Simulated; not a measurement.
**CuI (Marshite): equation of state with PBE+D3(BJ)**

CuI (Marshite):

```xyz
2
Lattice="0.0000 3.0315 3.0315 3.0315 0.0000 3.0315 3.0315 3.0315 0.0000" Properties=species:S:1:pos:R:3 pbc="T T T"
I     0.0000    0.0000    0.0000
Cu    4.5473    4.5473    4.5473
```

```json
{
 "Program": "unnamed code",
 "Task": "equation of state",
 "Functional": "PBE",
 "Dispersion": "D3(BJ)",
 "Potentials or basis": "built-in PAW",
 "Cutoff": "420 eV",
 "Density cutoff": "1680 eV",
 "k mesh": "8 × 8 × 8",
 "Occupations": "fermi-dirac, width 0.05 eV",
 "Spin": "no spin polarisation"
}
```

```
Equilibrium volume                      : 26.60 Å³/atom
Bulk modulus                            : 47 GPa
Pressure derivative of the bulk modulus : 5.3
```

Energy against volume, from the lowest point:
```
volume (Å³/atom)  energy (meV/atom)
          26.188               0.83
          26.745               0.00
          27.302               2.47
          27.859               7.83
          28.417              15.73
          28.974              25.84
          29.531              37.90
```

All runs of the series together: 14 s on 2 threads of Arm Neoverse V1, on a shared host.

Caveat: the run has no spin polarisation. The run has no spin-orbit coupling, so splittings on I are missing.
